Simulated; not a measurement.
Runs of the program on Li2Se. Symmetry: Fm-3m, No. 225, cubic system. Conventional cell: a = 6.005 Å, b = 6.005 Å, c = 6.005 Å, α = 90.00°, β = 90.00°, γ = 90.00°. Se (site symmetry m-3m) is surrounded by 8 Li at 2.60 Å. Li (site symmetry -43m) has 4 Se at 2.60 Å as nearest neighbours.

| task | level | potentials or basis | k mesh | cutoff (eV) | basis error allowed | gap on the mesh (eV) | pressure (GPa) |
| --- | --- | --- | --- | --- | --- | --- | --- |
| band structure | LDA | all-electron LAPW, scalar-relativistic | 8 × 8 × 8 | 151 | 0.002 eV/atom | 2.81 | (a) |
| single point | PBE | all-electron LAPW, scalar-relativistic | 8 × 8 × 8 | 167 | 0.001 eV/atom | 2.98 | 0.0 |
| band structure | PBEsol | all-electron PAW datasets made for the crystal | 8 × 8 × 8 | 160 | - | 2.84 | -1.0 |
| band structure | PBEsol | all-electron LAPW, inner shells corrected to Dirac's equation | 8 × 8 × 8 | 151 | 0.002 eV/atom | 2.84 | -1.0 |
| band structure | PBEsol | all-electron LAPW, scalar-relativistic | 6 × 6 × 6 | 151 | 0.002 eV/atom | 2.84 | -1.0 |
| band structure | PBE | all-electron LAPW, scalar-relativistic | 8 × 8 × 8 | 150 | 0.002 eV/atom | 2.98 | 0.0 |
| single point | PBEsol | all-electron LAPW, scalar-relativistic | 8 × 8 × 8 | 167 | 0.001 eV/atom | 2.84 | -1.0 |

Alike in all rows: no spin polarisation; cell as given; smearing fermi-dirac 0.05 eV.

Question: Fill in the values left out.

Answer: (a) -2.6.

A k mesh can miss the band edges, and the runs leave out spin-orbit coupling on Se.

Not every run made on this cell is shown here.

Wall time of the runs with 3 atoms in the input: PBEsol single point, 2.3 s; PBEsol band structure (3 runs), 1.2 to 2.9 s each; PBE single point, 2.9 s; PBE band structure, 3.2 s; LDA band structure, 3.8 s. They ran on 2 threads of various Arm Neoverse and Intel Xeon processors. This isn't a like-for-like benchmark. The hosts were shared, so the times are rough. The program was a development build.
